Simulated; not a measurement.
# Ga2Se3: field gradients as cell or settings change, part 2 of 4

More tests of how the quadrupolar parameters of Ga2Se3 respond to changes of cell, atoms or settings. The cell is a COD entry. Planned: ions relaxed at fixed cell; a check of algorithm with kind with xc; functional r2SCAN at the relaxed positions; z stretched by -3 %, ions relaxed.

DFT, PBE, plane-wave PAW, default files, scalar-relativistic, frozen cores, as far as a step names no other. The steps go on from the part before.

## (3) Settings changed: scf.algorithm = direct_min, scf.eigensolver.kind = davidson, hamiltonian.xc = lda

input.yaml reads:

```yaml
crystal:
  lattice:
    - [3.33, -5.825, 0.0]
    - [3.33, 5.825, 0.0]
    - [-2.07131, 0.0, 6.32971]
  atoms:
    - { symbol: Ga, position: [0.2131, 0.7267, 0.9967] }
    - { symbol: Ga, position: [0.7267, 0.2131, 0.4967] }
    - { symbol: Ga, position: [0.5798, 0.4202, 0.0] }
    - { symbol: Ga, position: [0.4202, 0.5798, 0.5] }
    - { symbol: Se, position: [0.6161, 0.1017, 0.1073] }
    - { symbol: Se, position: [0.1017, 0.6161, 0.6073] }
    - { symbol: Se, position: [0.2504, 0.414, 0.1116] }
    - { symbol: Se, position: [0.414, 0.2504, 0.6116] }
    - { symbol: Se, position: [0.9481, 0.7895, 0.1368] }
    - { symbol: Se, position: [0.7895, 0.9481, 0.6368] }
kpoints:
  mp_grid: { grid: [8, 8, 7] }
scf:
  occupations: { method: fermi_dirac, width: 0.02 }
  algorithm: direct_min
  eigensolver: { kind: davidson }
hamiltonian:
  xc: lda
  pseudopotentials: { kind: paw, frozen_core: stored }
output:
  forces: true
  stress: true
  populations: true
  efg: { quadrupole_moments_barn: { Ga: 0.107 } }
  write_density: true
  write_potential: true
  elf: true
  volumetric_format: npy
```

Run with:

```bash
$ dft run input.yaml --threads 4 --pin off --max-ram 8192MiB --backend cpu --events-out ev --progress --plain --runs-dir out
```

Standard output:

```text
Warning: <dir> the record states the generating functional pbe (its physics header spells it `PBE`), which answers neither for hamiltonian.xc's functional nor for the lda family's, and the run keeps its frozen core as the file was made (hamiltonian.pseudopotentials.frozen_core says where one is remade) — results may be inconsistent (PPs are generated against a specific XC)
Warning: <dir> the record states the generating functional pbe (its physics header spells it `PBE`), which answers neither for hamiltonian.xc's functional nor for the lda family's, and the run keeps its frozen core as the file was made (hamiltonian.pseudopotentials.frozen_core says where one is remade) — results may be inconsistent (PPs are generated against a specific XC)
Warning: RAYON_NUM_THREADS=4 ignored (pool sized by the plan → 4); use --threads N
Engine: dft, x86_64-unknown-linux-gnu
Pseudopotentials: kind: paw
Pseudopotential: Ga, paw, valence charge 13, recommended cutoff 420 eV (normal), Ga.paw
Pseudopotential: Se, paw, valence charge 16, recommended cutoff 420 eV (normal), Se.paw
Functional definition: SPW92
  exchange = slater_x
  correlation = pw_c
Crystal: 10 atoms, lattice volume = 245.558 Å³
Basis set: ecut = 420 eV, 4803 PW (Γ)
Bands: 89, of which v1, the nominal top of the filled ones, is band 74 counted from 1 (73 counted from 0)
Symmetry: 2 space group operations
Space group: Cc (ITA 9), of the structure as read, at distance tolerance 6.3e-5 Å
k-points: 129 of 448 (time reversal used)
Non-local potential: Ga, projectors of the file, l = 0: 2, l = 1: 2, l = 2: 3, l = 3: 1
Non-local potential: Se, projectors of the file, l = 0: 2, l = 1: 2, l = 2: 3, l = 3: 1
PAW form: soft (Blöchl's): semilocal exchange-correlation on the pseudo side does not see the compensation charge
PAW frozen core: Ga, as the file was generated: the input asks for it (`frozen_core: stored`)
PAW frozen core: Se, as the file was generated: the input asks for it (`frozen_core: stored`)
PAW one-centre angular grid: Ga, 590 points (default); XC on 64 Gauss nodes
PAW one-centre angular grid: Se, 590 points (default); XC on 64 Gauss nodes
Initial density: superposition of atomic densities (neutral atoms: chi_scale 0, normalization atom), corrected by the library's trained network
Initial wavefunctions: pseudopotential atomic-orbital guess
Functional: x = slater, c = lda
SCF iter   1: F=—  HF=-47132.969635 eV  |F-HF|=—  |Δ(HF+E_count)|=         —  Δρ=6.06e-3  dr2=4.91e-2  ethr=1.77e-3  ⟨swp⟩=13.3  Hψ=52002  notcnv=1
preconditioner: auto → Resta (q_TF=auto, 2.508 Å⁻¹)  ε∞=3.5  [insulator: Δε(μ)=0.948 eV  Ē_g=14.166 eV  σ=0.020 eV  W_gap=1.00  n_scr=64 (ndim 8)  ℏωp=22.2 eV  f_vac=0.076  D(μ)=0.00/eV (n_scr^D=0)  ε∞_Penn≈3.5]
SCF iter   2: F=—  HF=-47132.970151 eV  |F-HF|=—  |Δ(HF+E_count)|=   5.15e-4  Δρ=3.53e-3  dr2=1.61e-2  ethr=3.32e-5  ⟨swp⟩=5.7  Hψ=38369  notcnv=0  defer=46
iter 3 solved again at ethr=5.62e-7 eV; its pass at ethr=1.08e-5 eV (dr2=8.31e-4 eV) is discarded
SCF iter   3: F=—  HF=-47132.947375 eV  |F-HF|=—  |Δ(HF+E_count)|=   2.28e-2  Δρ=4.41e-4  dr2=8.48e-4  ethr=5.62e-7  ⟨swp⟩=2.7  Hψ=48494  notcnv=0  defer=9
SCF iter   4: F=—  HF=-47132.946978 eV  |F-HF|=—  |Δ(HF+E_count)|=   3.97e-4  Δρ=5.66e-5  dr2=1.94e-5  ethr=5.62e-7  ⟨swp⟩=2.4  Hψ=21188  notcnv=0  defer=6
SCF iter   5: F=—  HF=-47132.946970 eV  |F-HF|=—  |Δ(HF+E_count)|=   7.74e-6  Δρ=7.49e-6  dr2=1.12e-7  ethr=1.31e-8  ⟨swp⟩=3.0  Hψ=23212  notcnv=0  defer=3
SCF iter   6: F=-47132.946971 eV  HF=-47132.946971 eV  |F-HF|=9.04e-9  |Δ(HF+E_count)|=   1.15e-7  Δρ=1.12e-6  dr2=1.44e-9  ethr=7.54e-11  ⟨swp⟩=4.0  Hψ=37209  notcnv=0  defer=1
SCF 1 converged in 6 iterations: F = -47132.946971 eV  dr2 = 1.44e-9
  Residual-converged pass: ⟨swp⟩=5.0  Hψ=44067  notcnv=0  max |occ|·‖R‖ = 9.3e-9 eV (tolerance 1.0e-8 eV)  dr2=1.45e-9  dr2_onsite=1.85e-8  max |Δocc| = 1.0e-16
SCF converged after 6 iterations
Stability not checked: this state was not tested for a lower state beside it, because a direct minimisation reached the state, and no test of it is asked (direct_minimisation; see scf.lower_state_search)
Free energy (F): -47132.946971 eV
Harris-Foulkes:  -47132.946971 eV  (|F-HF|=9.04e-9)
Internal energy: -47132.946971 eV  (E = F + TS)
E sigma→0 (E₀):  -47132.946971 eV
Fermi energy:    7.266564 eV
--- Per-component energies (eV) ---
  E_band       = -2699.290212
  E_kinetic    = 1178.517011
  E_local      = -23677.726626  (includes V_loc(G=0)·N_el)
  E_nonlocal   = -1865.635767
  E_hartree    = 11442.071857
  E_xc         = -896.120508
  E_vxc        = -824.278469  (∫ρ·V_xc dr)
  E_paw        = -18622.212218  (= ΣΔE_a)
  E_vpaw       = -394.307635  (= ΣTr[D̂ρ^β])
  E_aug_tail   = -0.003934  (compensation charges beyond the density's cutoff)
  E_ewald      = -14691.836785
  E_smearing   = -0.000000  (= −TS)
  E_closure    = 0.000000  (closes the sum)
  Σ components = -47132.946971   (vs F -47132.946971, Δ=0.00e0)
--- Forces (eV/Å), atoms counted from 1 ---
  atom   1  Ga     0.16553118    -0.27501627    -0.14821049
  atom   2  Ga     0.16553118     0.27501627    -0.14821049
  atom   3  Ga    -0.00316810    -0.20824574    -0.11556284
  atom   4  Ga    -0.00316810     0.20824574    -0.11556284
  atom   5  Se    -0.05467349     0.04013294     0.03205968
  atom   6  Se    -0.05467349    -0.04013294     0.03205968
  atom   7  Se    -0.00942311     0.03240153     0.16084528
  atom   8  Se    -0.00942311    -0.03240153     0.16084528
  atom   9  Se    -0.09828069     0.17626008     0.07087730
  atom  10  Se    -0.09828069    -0.17626008     0.07087730
  max |Σ_I F_I| component: 2.84e-5 eV/Å
--- Stress (GPa, compression-positive) ---
       -1.716746       0.000000      -0.426948
        0.000000      -0.915664       0.000000
       -0.426948       0.000000      -2.425244
  P = ⅓ Tr σ = -1.6859 GPa (-16.859 kbar)
--- PAW observables at the nuclei: V_zz in 10²¹ V/m², potentials from the cell's mean, atoms counted from 1 ---
  atom   1  Ga V_zz =    -5.356040   η = 0.1945   by run symmetry: allowed   C_q = -13.8574 MHz
            electrostatic potential = -4129.074961 V   contact ρ = none
  atom   2  Ga V_zz =    -5.356040   η = 0.1945   by run symmetry: allowed   C_q = -13.8574 MHz
            electrostatic potential = -4129.074961 V   contact ρ = none
  atom   3  Ga V_zz =    -4.901993   η = 0.2103   by run symmetry: allowed   C_q = -12.6827 MHz
            electrostatic potential = -4129.053867 V   contact ρ = none
  atom   4  Ga V_zz =    -4.901993   η = 0.2103   by run symmetry: allowed   C_q = -12.6827 MHz
            electrostatic potential = -4129.053867 V   contact ρ = none
  atom   5  Se V_zz =   -18.418726   η = 0.0581   by run symmetry: allowed
            electrostatic potential = -4708.852295 V   contact ρ = none
  atom   6  Se V_zz =   -18.418726   η = 0.0581   by run symmetry: allowed
            electrostatic potential = -4708.852295 V   contact ρ = none
  atom   7  Se V_zz =   -16.397809   η = 0.0663   by run symmetry: allowed
            electrostatic potential = -4708.787942 V   contact ρ = none
  atom   8  Se V_zz =   -16.397809   η = 0.0663   by run symmetry: allowed
            electrostatic potential = -4708.787942 V   contact ρ = none
  atom   9  Se V_zz =   -31.807795   η = 0.4317   by run symmetry: allowed
            electrostatic potential = -4709.537615 V   contact ρ = none
  atom  10  Se V_zz =   -31.807795   η = 0.4317   by run symmetry: allowed
            electrostatic potential = -4709.537615 V   contact ρ = none
--- Band table (eV; the first three rows and the last of 129) ---
  k-point 0: bands = ["-40.8104", "-40.8102", "-40.8096", "-40.8095", "-40.7452", "-40.7451", "-40.7410", "-40.7410", "-40.7404", "-40.7402", "-40.7399", "-40.7398", "-40.7197", "-40.7196", "-40.6669", "-40.6669", "-40.6650", "-40.6650", "-40.6415", "-40.6414", "-40.1228", "-40.1228", "-40.1186", "-40.1186", "-39.9987", "-39.9986", "-39.9595", "-39.9595", "-39.9351", "-39.9350", "-8.3871", "-8.3510", "-8.3473", "-8.3404", "-8.2974", "-8.1757", "-8.1652", "-8.1621", "-8.1593", "-8.1550", "-8.1322", "-8.1321", "-8.1127", "-8.1053", "-8.0991", "-8.0969", "-8.0895", "-8.0812", "-8.0788", "-8.0730", "-7.3487", "-5.9329", "-5.7384", "-5.7033", "-5.2432", "-5.1656", "-0.1028", "-0.0882", "-0.0435", "1.9529", "2.4845", "2.6397", "2.6895", "3.1985", "3.4685", "4.0169", "4.1839", "4.5585", "5.0826", "5.6773", "5.7793", "6.2563", "6.5773", "6.7639", "7.7561", "8.3683", "9.1642", "9.6270", "11.0529", "11.1829", "11.2348", "11.4957", "11.5589", "11.9754", "12.1128", "12.3210", "12.7226", "13.1484", "13.4317"]
  k-point 1: bands = ["-40.8104", "-40.8102", "-40.8096", "-40.8095", "-40.7452", "-40.7451", "-40.7410", "-40.7410", "-40.7404", "-40.7402", "-40.7399", "-40.7398", "-40.7197", "-40.7196", "-40.6669", "-40.6669", "-40.6650", "-40.6650", "-40.6415", "-40.6414", "-40.1228", "-40.1228", "-40.1186", "-40.1186", "-39.9987", "-39.9986", "-39.9595", "-39.9595", "-39.9351", "-39.9350", "-8.3839", "-8.3518", "-8.3472", "-8.3409", "-8.2955", "-8.1843", "-8.1659", "-8.1648", "-8.1595", "-8.1551", "-8.1325", "-8.1322", "-8.1126", "-8.1059", "-8.0986", "-8.0960", "-8.0898", "-8.0819", "-8.0789", "-8.0734", "-7.2879", "-6.0260", "-5.7362", "-5.7060", "-5.2346", "-5.1682", "-0.1038", "-0.1000", "0.1182", "1.9449", "2.3956", "2.7279", "2.8050", "3.0461", "3.4576", "4.0739", "4.0971", "4.6225", "5.0846", "5.6409", "5.7591", "6.0777", "6.4553", "6.5492", "8.2057", "8.4380", "9.3846", "9.5303", "10.7993", "10.8061", "11.3932", "11.5848", "11.7534", "12.0200", "12.1537", "12.4029", "12.7065", "13.3816", "13.5626"]
  k-point 2: bands = ["-40.8103", "-40.8102", "-40.8095", "-40.8095", "-40.7452", "-40.7451", "-40.7410", "-40.7410", "-40.7404", "-40.7402", "-40.7399", "-40.7399", "-40.7197", "-40.7196", "-40.6669", "-40.6669", "-40.6650", "-40.6650", "-40.6415", "-40.6414", "-40.1228", "-40.1228", "-40.1186", "-40.1186", "-39.9987", "-39.9987", "-39.9595", "-39.9595", "-39.9351", "-39.9350", "-8.3759", "-8.3546", "-8.3464", "-8.3419", "-8.2885", "-8.2136", "-8.1666", "-8.1643", "-8.1589", "-8.1555", "-8.1324", "-8.1322", "-8.1121", "-8.1074", "-8.0974", "-8.0945", "-8.0898", "-8.0837", "-8.0788", "-8.0746", "-7.1186", "-6.2648", "-5.7306", "-5.7107", "-5.2178", "-5.1757", "-0.1225", "-0.1110", "0.5471", "1.8830", "2.3722", "2.6940", "2.8841", "2.9850", "3.5208", "3.9116", "4.1217", "4.5273", "5.1166", "5.3621", "5.7492", "5.9015", "6.3372", "6.4813", "8.5723", "8.6766", "9.2974", "9.6746", "10.6809", "11.1046", "11.1406", "11.6869", "11.9198", "12.1385", "12.2801", "12.4486", "12.5181", "13.0457", "13.3829"]
  k-point 128: bands = ["-40.8103", "-40.8103", "-40.8095", "-40.8095", "-40.7452", "-40.7451", "-40.7410", "-40.7410", "-40.7403", "-40.7403", "-40.7399", "-40.7399", "-40.7197", "-40.7196", "-40.6669", "-40.6669", "-40.6650", "-40.6650", "-40.6415", "-40.6414", "-40.1228", "-40.1228", "-40.1186", "-40.1186", "-39.9987", "-39.9987", "-39.9595", "-39.9595", "-39.9350", "-39.9350", "-8.3648", "-8.3635", "-8.3465", "-8.3353", "-8.2801", "-8.2689", "-8.1586", "-8.1576", "-8.1495", "-8.1484", "-8.1381", "-8.1363", "-8.1125", "-8.1123", "-8.1023", "-8.0980", "-8.0836", "-8.0820", "-8.0766", "-8.0751", "-6.3781", "-6.2969", "-6.1217", "-6.0649", "-5.4027", "-5.3144", "0.2765", "0.3192", "0.8264", "1.0173", "2.8987", "2.9389", "3.5418", "3.7139", "3.9498", "4.0685", "4.3251", "4.3527", "4.6233", "4.8260", "5.0208", "5.0328", "5.8880", "5.9494", "9.2005", "9.3159", "9.4510", "9.6006", "10.4156", "10.4365", "10.5552", "10.9257", "11.5125", "11.7952", "12.4455", "12.4817", "12.9282", "13.0887", "13.5300"]
--- Löwdin populations: 10 sites ---
  site symbol       q [e]
     0     Ga     12.8419
     1     Ga     12.8419
     2     Ga     12.8358
     3     Ga     12.8358
     4     Se     16.0126
     5     Se     16.0126
     6     Se     16.0062
     7     Se     16.0062
     8     Se     16.1315
     9     Se     16.1315
  spilling = 0.002325 (of n_electrons = 148.000000)
```

Run time: 2.3 min. Hardware: 4 threads of Intel Xeon 6975P-C (Granite Rapids), shared host; peak memory 5.4 GiB.

The run ends with gap on the mesh 0.99 eV, largest force 0.354 eV/Å, pressure -1.7 GPa.

Against step 1 (V_zz in 10²¹ V/m²):

| site | atoms | V_zz, PBE, rigid cores | V_zz, new settings | η, PBE, rigid cores | η, new settings |
| --- | --- | --- | --- | --- | --- |
| Ga1 | 1, 2 | -5.33 | -5.36 | 0.19 | 0.19 |
| Ga3 | 3, 4 | -4.90 | -4.90 | 0.21 | 0.21 |
| Se5 | 5, 6 | -18.35 | -18.42 | 0.06 | 0.06 |
| Se7 | 7, 8 | -16.31 | -16.40 | 0.07 | 0.07 |
| Se9 | 9, 10 | -31.5 | -31.8 | 0.44 | 0.43 |

The sizes of the gradients above 0.15 moved by 0.4 % in the median, 0.9 % at the site that moves most (small gradients counted from 0.15; Se9, -31.5 to -31.8).

[end of part 2 of 4]
